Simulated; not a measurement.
Wanted: the native input for a run.

```
Task                : phonons
Functional          : LDA
Potentials or basis : all-electron LAPW, scalar-relativistic
Cutoff              : 306 eV (chosen from the basis error)
Basis error allowed : 0.001 eV/atom
k mesh              : 7 × 7 × 7
Occupations         : fermi-dirac, width 0.05 eV
Spin                : no spin polarisation
```

NbC (Niobocarbide):

```xyz
2
Lattice="0.0000 2.2346 2.2346 2.2346 0.0000 2.2346 2.2346 2.2346 0.0000" Properties=species:S:1:pos:R:3 pbc="T T T"
Nb    0.0000    0.0000    0.0000
C     2.2346    2.2346    2.2346
```

These files were run (other wordings do the same):

input.yaml

```yaml
crystal:
  lattice:
    - [0.0, 2.23455, 2.23455]
    - [2.23455, 0.0, 2.23455]
    - [2.23455, 2.23455, 0.0]
  atoms:
    - { symbol: Nb, position: [0.0, 0.0, 0.0] }
    - { symbol: C, position: [0.5, 0.5, 0.5] }
kpoints:
  mp_grid: { grid: [7, 7, 7] }
scf:
  occupations: { method: fermi_dirac, width: 0.05 }
hamiltonian:
  xc: lda
  pseudopotentials: { kind: all_electron, lapw: { basis_error: 0.001 } }
output: {}
phonons:
  method: fd
  supercell: [1, 1, 1]
```

Potentials or basis: all-electron LAPW, scalar-relativistic.

Launch:

```sh
$ dft run input.yaml --threads 1 --pin off --max-ram 3072MiB --backend cpu --events-out ev --progress --plain --runs-dir out
```

It gave:

- Band gap on the k mesh: none (metal or under the smearing width)
- Highest phonon frequency at Γ: 509 cm⁻¹

Caveat: the k mesh is thin for a metal, which can move the energy by tens of meV per atom; a metal's response needs a denser mesh.

Wall time 19 s on 1 thread of Arm Neoverse V2, with other jobs on the host, peak memory 0.28 GiB.
